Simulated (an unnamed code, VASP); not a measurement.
Given: the input of a run of VASP 6.6.1 on HgS.

INCAR

```
SYSTEM = HgS
PREC = Accurate
ENCUT = 520
EDIFF = 1E-7
ISMEAR = -1
SIGMA = 0.05
LREAL = .FALSE.
LASPH = .TRUE.
NELM = 100
ALGO = Fast
ISIF = 2
LWAVE = .FALSE.
LCHARG = .FALSE.
GGA = PE
```

Contents of KPOINTS:

```
regular mesh
0
G
  8 8 8
  0 0 0
```

The input POSCAR:

```
HgS
1.0
    0.0000000000      2.9258500000      2.9258500000
    2.9258500000      0.0000000000      2.9258500000
    2.9258500000      2.9258500000      0.0000000000
Hg S
1 1
Direct
    0.0000000000      0.0000000000      0.0000000000
    0.7500000000      0.7500000000      0.7500000000
```

File KPOINTS_OPT:

```
path GXWKGLUWLK,UX
10
line-mode
reciprocal
 0.0000000000  0.0000000000  0.0000000000  G
 0.5000000000  0.0000000000  0.5000000000  X

 0.5000000000  0.0000000000  0.5000000000  X
 0.5000000000  0.2500000000  0.7500000000  W

 0.5000000000  0.2500000000  0.7500000000  W
 0.3750000000  0.3750000000  0.7500000000  K

 0.3750000000  0.3750000000  0.7500000000  K
 0.0000000000  0.0000000000  0.0000000000  G

 0.0000000000  0.0000000000  0.0000000000  G
 0.5000000000  0.5000000000  0.5000000000  L

 0.5000000000  0.5000000000  0.5000000000  L
 0.6250000000  0.2500000000  0.6250000000  U

 0.6250000000  0.2500000000  0.6250000000  U
 0.5000000000  0.2500000000  0.7500000000  W

 0.5000000000  0.2500000000  0.7500000000  W
 0.5000000000  0.5000000000  0.5000000000  L

 0.5000000000  0.5000000000  0.5000000000  L
 0.3750000000  0.3750000000  0.7500000000  K

 0.6250000000  0.2500000000  0.6250000000  U
 0.5000000000  0.0000000000  0.5000000000  X
```

Potentials or basis: VASP PAW PBE potentials, release 64 (Hg, S).

Launch:

```console
$ cat potpaw_PBE.64/Hg/POTCAR potpaw_PBE.64/S/POTCAR > POTCAR
$ mpirun -np 1 vasp_std > vasp.out
```

Set up the same calculation for the unnamed code. Potentials there: unnamed-code PAW.

As run (the cutoff follows the program's own potentials):

Contents of input.yaml:

```yaml
crystal:
  lattice:
    - [0.0, 2.92585, 2.92585]
    - [2.92585, 0.0, 2.92585]
    - [2.92585, 2.92585, 0.0]
  atoms:
    - { symbol: Hg, position: [0.0, 0.0, 0.0] }
    - { symbol: S, position: [0.75, 0.75, 0.75] }
hamiltonian:
  xc: pbe
  pseudopotentials: { kind: paw }
kpoints:
  mp_grid: { grid: [8, 8, 8] }
  band_path:
    path:
      - [[0.0, 0.0, 0.0], [0.5, 0.0, 0.5], [0.5, 0.25, 0.75], [0.375, 0.375, 0.75], [0.0, 0.0, 0.0], [0.5, 0.5, 0.5], [0.625, 0.25, 0.625], [0.5, 0.25, 0.75], [0.5, 0.5, 0.5], [0.375, 0.375, 0.75]]
      - [[0.625, 0.25, 0.625], [0.5, 0.0, 0.5]]
    npoints: 14
scf:
  occupations: { method: fermi_dirac, width: 0.05 }
  n_extra_bands: 6
output:
  forces: true
  stress: true
  eigenvalues: true
  fatbands: false
```

Potentials or basis: unnamed-code PAW.

Command:

```console
$ dft run input.yaml --threads 2 --pin off --max-ram 5632MiB --backend cpu --events-out ev --progress --plain --runs-dir out
```

Both were run:

|  | VASP | unnamed code | unnamed code less VASP |
| --- | --- | --- | --- |
| gap on the k mesh at the Fermi level (eV) | none | none | - |
| pressure (GPa) | 4.6 | 4.3 | -0.33 |

A gap of «none» marks a metal or a gap that the smearing closes. The functional is the same, so the differences come from potentials, cutoffs and numerics. The two sets of potentials don't hold the same shells in valence.

Caveats: spin-orbit coupling is left out, which moves the levels of the heavy elements.

Cost of the runs:

|  | VASP | unnamed code |
| --- | --- | --- |
| wall time | not given | 3.9 s |
| run on | 1 core | 2 threads |
| processor | AMD EPYC 7R43 (Zen 3) | Arm Neoverse V1 |
| launch command | `mpirun -np 1 vasp_std > vasp.out` | `dft run input.yaml --threads 2 --pin off --max-ram 5632MiB --backend cpu --events-out ev --progress --plain --runs-dir out` |

Each run was timed once on a shared host, so it is rough. A run may also have computed things that aren't shown. The unnamed code was a development build.
